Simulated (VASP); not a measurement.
# Ti2C in VASP: reference runs

How does Ti2C come out in PBE? The cell is run as given.

All numbers are computed with VASP 6.6.1; they aren't measurements. Logs are shortened: lines on timing, memory, paths and dates and some standing lists are left out, and cuts for length are marked.

### Step 1. The cell of the first run

The cell holds a slab with vacuum, 9 atoms: a = 3.081 Å, b = 3.081 Å, c = 26.904 Å, α = 90.00°, β = 90.00°, γ = 120.00°.

### Step 2. Single point, PBE (the (0 0 1) slab of Ti2C, cut from the database cell, not relaxed)

Input file INCAR:

```
SYSTEM = Ti2C
ALGO = Normal ; DIPOL = 0.5 0.5 0.500
EDIFF = 1E-7 ; ENCUT = 520
GGA = PE ; IDIPOL = 3
ISIF = 2 ; ISMEAR = -1
LASPH = .TRUE. ; LCHARG = .FALSE.
LDIPOL = .TRUE. ; LREAL = .FALSE.
LWAVE = .FALSE. ; NBANDS = 52
NELM = 100 ; PREC = Accurate
SIGMA = 0.05
```

Input file KPOINTS:

```
k-points
0
G
  10 10 1
  0 0 0
```

Input file POSCAR:

```
Ti2C
1.0
    3.0813963619      0.0000000000      0.0000000000
   -1.5406981811      2.6685675286      0.0000000000
    0.0000000000      0.0000000000     26.9043901702
Ti C
6 3
Direct
    0.3333333333      0.6666666667      0.2787649136
    0.6666666667      0.3333333333      0.3633923833
    0.0000000000      0.0000000000      0.4576862651
    0.3333333333      0.6666666667      0.5423137349
    0.6666666667      0.3333333333      0.6366076167
    0.0000000000      0.0000000000      0.7212350864
    0.0000000000      0.0000000000      0.3210786484
    0.6666666667      0.3333333333      0.5000000000
    0.3333333333      0.6666666667      0.6789213516
```

Potentials or basis: VASP PAW PBE potentials, release 64 (Ti_sv, C).

Started as:

```sh
cat potpaw_PBE.64/Ti_sv/POTCAR potpaw_PBE.64/C/POTCAR > POTCAR
mpirun -np 1 vasp_std > vasp.out
```

OUTCAR:

```text
SYSTEM = Ti2C
   EDIFF = 1E-7
   ENCUT = 520
   GGA = PE
   ISIF = 2
   ISMEAR = -1
   LASPH = .TRUE.
   LREAL = .FALSE.
   NELM = 100
   PREC = Accurate

 ion  position               nearest neighbor table
   1  0.333  0.667  0.279-   7 2.11   7 2.11   7 2.11   2 2.89   2 2.89   2 2.89
   2  0.667  0.333  0.363-   7 2.11   7 2.11   7 2.11   1 2.89   1 2.89   1 2.89
   3  0.000  0.000  0.458-   8 2.11   8 2.11   8 2.11   4 2.89   4 2.89   4 2.89
   4  0.333  0.667  0.542-   8 2.11   8 2.11   8 2.11   3 2.89   3 2.89   3 2.89
   5  0.667  0.333  0.637-   9 2.11   9 2.11   9 2.11   6 2.89   6 2.89   6 2.89
   6  0.000  0.000  0.721-   9 2.11   9 2.11   9 2.11   5 2.89   5 2.89   5 2.89
   7  0.000  0.000  0.321-   1 2.11   1 2.11   1 2.11   2 2.11   2 2.11   2 2.11
   8  0.667  0.333  0.500-   4 2.11   4 2.11   3 2.11   3 2.11   3 2.11   4 2.11
   9  0.333  0.667  0.679-   6 2.11   6 2.11   6 2.11   5 2.11   5 2.11   5 2.11

  LATTYP: Found a hexagonal cell.
 ALAT       =     3.0813963619
 C/A-ratio  =     8.7312331847

  Lattice vectors:

 A1 = (   3.0813963619,   0.0000000000,   0.0000000000)
 A2 = (  -1.5406981811,   2.6685675286,   0.0000000000)
 A3 = (   0.0000000000,   0.0000000000,  26.9043901702)

Analysis of symmetry for initial positions (statically):
=====================================================================
 Subroutine PRICEL returns:
 Original cell was already a primitive cell.

 Routine SETGRP: Setting up the symmetry group for a
 hexagonal supercell.

 Subroutine GETGRP returns: Found 12 space group operations
 (whereof  6 operations were pure point group operations)
 out of a pool of 24 trial point group operations.

The static configuration has the point symmetry C_3v.
 The point group associated with its full space group is D_3d.

Analysis of symmetry for dynamics (positions and initial velocities):
=====================================================================
 Subroutine PRICEL returns:
 Original cell was already a primitive cell.

 Routine SETGRP: Setting up the symmetry group for a
 hexagonal supercell.

 Subroutine GETGRP returns: Found 12 space group operations
 (whereof  6 operations were pure point group operations)
 out of a pool of 24 trial point group operations.

The dynamic configuration has the point symmetry C_3v.
 The point group associated with its full space group is D_3d.

 Subroutine INISYM returns: Found 12 space group operations
 (whereof  6 operations are pure point group operations),
 and found     1 'primitive' translations

----------------------------------------------------------------------------------------

[... 109 lines left out ...]
   EFERMI =   0.00;   METHOD = LEGACY
   ISMEAR =    -1;   SIGMA  =   0.05  broadening in eV -4-tet -1-fermi 0-gaus
   EFERMI_NEDOS =   21; number of points for ismear=-14 and -15
   IALGO  =     38    algorithm
   IMIX   =      4    mixing-type and parameters
     AMIX     =   0.40;   BMIX     =  1.00
     AMIX_MAG =   1.60;   BMIX_MAG =  1.00
  volume/ion in A,a.u.               =      24.58       165.88
  Fermi-wavevector in a.u.,A,eV,Ry     =   1.185455  2.240185 19.120305  1.405303
  Thomas-Fermi vector in A             =   2.321648
   LORBIT       =      0    0 simple, 1 ext, 2 COOP (PROOUT), +10 PAW based schemes
   GGA     = PE    functional components
[... 5 lines left out ...]
 non-spin polarized calculation
  energy-cutoff  :      520.00
  volume of cell :      221.23
 maximum number of plane-waves:      5988
 NGX is ok and might be reduce to    24
   NGX = 11   NGY = 11   NGZ =101

 dipolmoment           0.000000      0.000000      0.000000 electrons x Angstroem

 number of electron      83.9999976 magnetization

 dipolmoment           0.000000      0.000000     -0.000000 electrons x Angstroem

 Free energy of the ion-electron system (eV)
  ---------------------------------------------------
  ext. energy  EPLUGINS =         0.00000000
  ---------------------------------------------------
  free energy    TOTEN  =       -78.66861563 eV

  energy without entropy =      -78.59952310  energy(sigma->0) =      -78.63406936

 E-fermi :   2.5540     XC(G=0):  -7.0936

 val. band max:        2.5263064122   @ k =   0.3000   0.1000   0.0000
 cond. band min:       2.5814331572   @ k =   0.4000   0.2000   0.0000
 fundamental gap:      0.0551267449
 Fermi energy:         2.5540198228

 k-point     1 :       0.0000    0.0000    0.0000
  band No.  band energies     occupation
      1     -54.3252      2.00000
      2     -54.3251      2.00000
      3     -54.1878      2.00000
      4     -54.1380      2.00000
      5     -54.1276      2.00000
      6     -54.1050      2.00000
[... 759 lines left out ...]
     51       5.0608      0.00000
     52       5.1077      0.00000

------------------------ aborting loop because EDIFF is reached ----------------------------------------

 vacuum level on the upper side and lower side of the slab       (xc-potential included)        -0.189        -0.189

  FORCE on cell =-STRESS in cart. coord.  units (eV):
  Direction    XX          YY          ZZ          XY          YZ          ZX
  --------------------------------------------------------------------------------------
  -------------------------------------------------------------------------------------
  Total       -0.9219669     -0.9219669     -0.1205852      0.0000000      0.0000000     -0.0000000
  in kB       -6.6769327     -6.6769327     -0.8732842      0.0000000      0.0000000     -0.0000000
  external PRESSURE =      -4.7423832 kB  Pullay stress =       0.0000000 kB

 VOLUME and BASIS-vectors are now :
 -----------------------------------------------------------------------------
  energy-cutoff  :      520.00
  volume of cell :      221.23
      direct lattice vectors                 reciprocal lattice vectors
     3.081396362  0.000000000  0.000000000     0.324528195  0.187366441  0.000000000
    -1.540698181  2.668567529  0.000000000     0.000000000  0.374732882  0.000000000
     0.000000000  0.000000000 26.904390170     0.000000000  0.000000000  0.037168655

 POSITION                                       TOTAL-FORCE (eV/Angst)
 -----------------------------------------------------------------------------------
     -0.00000      1.77905      7.50000         0.000000      0.000000      0.300302
      1.54070      0.88952      9.77685        -0.000000      0.000000      0.155561
      0.00000      0.00000     12.31377        -0.000000      0.000000     -0.054851
     -0.00000      1.77905     14.59062         0.000000     -0.000000      0.054851
      1.54070      0.88952     17.12754         0.000000     -0.000000     -0.155561
      0.00000      0.00000     19.40439        -0.000000     -0.000000     -0.300302
      0.00000      0.00000      8.63843        -0.000000     -0.000000     -0.469246
      1.54070      0.88952     13.45220         0.000000     -0.000000     -0.000000
     -0.00000      1.77905     18.26596         0.000000     -0.000000      0.469246
 -----------------------------------------------------------------------------------
    total drift:                               -0.000000      0.000000     -0.000000

  FREE ENERGIE OF THE ION-ELECTRON SYSTEM (eV)
  ---------------------------------------------------
  free  energy   TOTEN  =       -78.6686156258 eV

  energy  without entropy=      -78.5995231025  energy(sigma->0) =      -78.63406936

 vacuum level on the upper side and lower side of the slab         6.902         6.902
```

It took 3.7 min on 1 thread of AMD EPYC 9R45 (Zen 5), shared host; peak memory 0.35 GiB.

Results:

| Quantity | Value |
| --- | --- |
| Free energy | -78.6686 eV |
| Largest force | 0.469 eV/Å |
| Band gap on the k mesh | none (metal or under the smearing width) |

Forces in eV/Å, atoms in the order of the input:
```
Ti   0.000  0.000  0.300
Ti   0.000  0.000  0.156
Ti   0.000  0.000 -0.055
Ti   0.000  0.000  0.055
Ti   0.000  0.000 -0.156
Ti   0.000  0.000 -0.300
C    0.000  0.000 -0.469
C    0.000  0.000  0.000
C    0.000  0.000  0.469
```

Levels at points of the mesh, in eV from the Fermi level:
| k point | band 39 | band 40 | band 41 | band 42 | band 43 | band 44 |
| --- | --- | --- | --- | --- | --- | --- |
| (0.00, 0.00, 0.00) | -0.56 | -0.48 | 0.28 | 0.54 | 0.54 | 0.56 |
| (0.50, 0.00, 0.00) | -1.30 | -0.92 | -0.88 | 0.26 | 0.34 | 0.40 |
